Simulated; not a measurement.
Crystal: YTe.

```xyz
2
Lattice="0.0000 3.0400 3.0400 3.0400 0.0000 3.0400 3.0400 3.0400 0.0000" Properties=species:S:1:pos:R:3 pbc="T T T"
Te    0.0000    0.0000    0.0000
Y     3.0400    3.0400    3.0400
```

```yaml
Program: an electronic-structure code
Task: relaxation of cell and atoms
Functional: r2SCAN
Potentials_or_basis: built-in PAW
Cutoff: "500 eV (not typed: the program's choice for these potentials)"
k_mesh: 8 × 8 × 8
Occupations: fermi-dirac, width 0.05 eV
Spin: no spin polarisation
Hubbard_terms: Y d U = 6 eV
```

At the start: volume 28.09 Å³/atom.

Question: How do energy, volume and symmetry change on relaxing?

Answer: It ends after 5 steps and the volume is 33.03 Å³/atom (+17.6 %); space group Fm-3m (No. 225, to 0.05 Å).

The path:
```csv
step,energy change (eV),largest force (eV/Å),volume (Å³)
1,0.0000,0.0000,56.19
2,-0.2595,0.0000,64.81
3,-0.2623,0.0000,65.72
4,-0.2625,0.0000,66.05
5,-0.2646,0.0000,66.05
```

Final structure:
```xyz
2
Lattice="0.0000 3.2084 3.2084 3.2084 0.0000 3.2084 3.2084 3.2084 0.0000" Properties=species:S:1:pos:R:3 pbc="T T T"
Te    0.0000    0.0000    0.0000
Y     3.2084    3.2084    3.2084
```

Caveat: the volume moved by over 15 %; the plane-wave basis is chosen anew once the cell has moved, so the energies of steps on either side of that aren't comparable; U without spin polarisation on a metal has little footing; the PAW data sets come from PBE, with cores solved anew for the run's functional, which leaves a small shift of forces and pressure; the U is typed as a test and isn't derived for this compound.

Cost: the r2SCAN+U cell relaxation behind this (2 atoms in its input) took 22 s on 2 threads of Arm Neoverse V1, with a peak memory of 0.6 GiB. Command: `dft run input.yaml --threads 2 --pin off --max-ram 5632MiB --backend cpu --events-out ev --progress --plain --runs-dir out`. The host was shared with other jobs. The program was a development build.
